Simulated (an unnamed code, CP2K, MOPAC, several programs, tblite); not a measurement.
What each method gives for Ca4As2O (I4/mmm)

Ca4As2O (I4/mmm) from a database structure, relaxed with r2SCAN in the unnamed code, was computed with several methods. The symmetry is I4/mmm (No. 139, tetragonal); a = 4.534 Å, c = 15.391 Å in the conventional setting, 22.60 Å³ an atom. Around Ca lie 1 O at 2.64 Å and 5 As at 2.95–3.25 Å; around Ca lie 2 O at 2.27 Å and 4 As at 3.10 Å; around As lie 9 Ca at 2.95–3.25 Å; around O lie 6 Ca at 2.27–2.64 Å. The values are computed, spin-unpolarised, and not measurements.

```cif
data_structure
_symmetry_space_group_name_H-M 'I4/mmm'
_symmetry_Int_Tables_number 139
_cell_length_a 4.5340
_cell_length_b 4.5340
_cell_length_c 15.3912
_cell_angle_alpha 90.000
_cell_angle_beta 90.000
_cell_angle_gamma 90.000
_cell_volume 316.41
loop_
_atom_site_label
_atom_site_type_symbol
_atom_site_symmetry_multiplicity
_atom_site_Wyckoff_symbol
_atom_site_fract_x
_atom_site_fract_y
_atom_site_fract_z
_atom_site_occupancy
Ca1 Ca 4 e 0.50000 0.50000 0.17126 1
Ca2 Ca 4 c 0.50000 0.00000 0.00000 1
As1 As 4 e 0.50000 0.50000 0.36297 1
O1 O 2 b 0.50000 0.50000 0.00000 1
```

Gaps and times are for a single point on this cell; volume and bulk modulus come from each method's own relaxation or energy curve at fixed shape, which is too stiff where a cell has free coordinates or axes. Times are rough, from shared hosts (Arm Neoverse V1), and each method has its own mesh and cell size. A dagger marks a closed or tiny gap in a crystal that DFT finds insulating: a failure of the method or a wrong SCF state. A double dagger marks a value from a curve with shape and coordinates held. PM6 (MOPAC), PM7 (MOPAC), GFN1-xTB (tblite), GFN2-xTB (tblite) treat a cluster of cells at its zone centre, which samples few k points: where these miss a band edge, the gap comes out too large for that reason alone. Gaps from k meshes are read at a limited set of points (mesh, symmetry points, PBE's band edges), so each method's own least gap may be somewhat smaller. xTB and the PM methods were fitted mostly to molecules, and can miss a solid's gap by electronvolts. Minimal bases can be far off for gaps. d marks a direct gap, i an indirect one (no mark: not told apart), a dash a value that wasn't computed or didn't pass its checks.

| method | kind | gap (eV) | own volume (Å³/atom) | bulk modulus (GPa) | atoms computed | processor time |
| --- | --- | --- | --- | --- | --- | --- |
| light PBE (260 eV, its own mesh) | light plane-wave | 1.21 i | – | – | 7 | 4.3 s |
| GFN1-xTB (tblite) | tight binding | 0.15† | 21.45‡ | 55‡ | 56 | |
| GFN2-xTB (tblite) | tight binding | 0.05† | – | – | 56 | |
| PM6 (MOPAC) | semi-empirical | 2.91 | – | – | 56 | |
| PBE | semilocal | 1.19 i | 22.97 | 57‡ | 7 | 32 s |
| PM7 (MOPAC) | semi-empirical | 2.49 | – | – | 56 | |
| r2SCAN | semilocal | 1.58 i | 22.60 | 63‡ | 7 | 67 s |
| PBE/SZV (CP2K) | small basis | 0.78 d | – | – | 7 | |
| PBE/DZVP (CP2K) | small basis | 1.18 i | 23.34‡ | 56‡ | 7 | |

Against r2SCAN (1.58 eV) and with closed or daggered gaps left aside, the nearest gap at the points sampled is that of light PBE (260 eV, its own mesh) (-0.38 eV) and the farthest that of PM6 (MOPAC) (+1.32 eV). r2SCAN is only a yardstick of convenience: semilocal gaps usually lie below measured ones, which GLLB-SC and hybrids aim to mend.

Volumes against r2SCAN's: PBE +1.6 %.

Runs without a result: GLLB-SC (GPAW) (single point, out of time).

The runs are scalar-relativistic, without spin-orbit coupling.
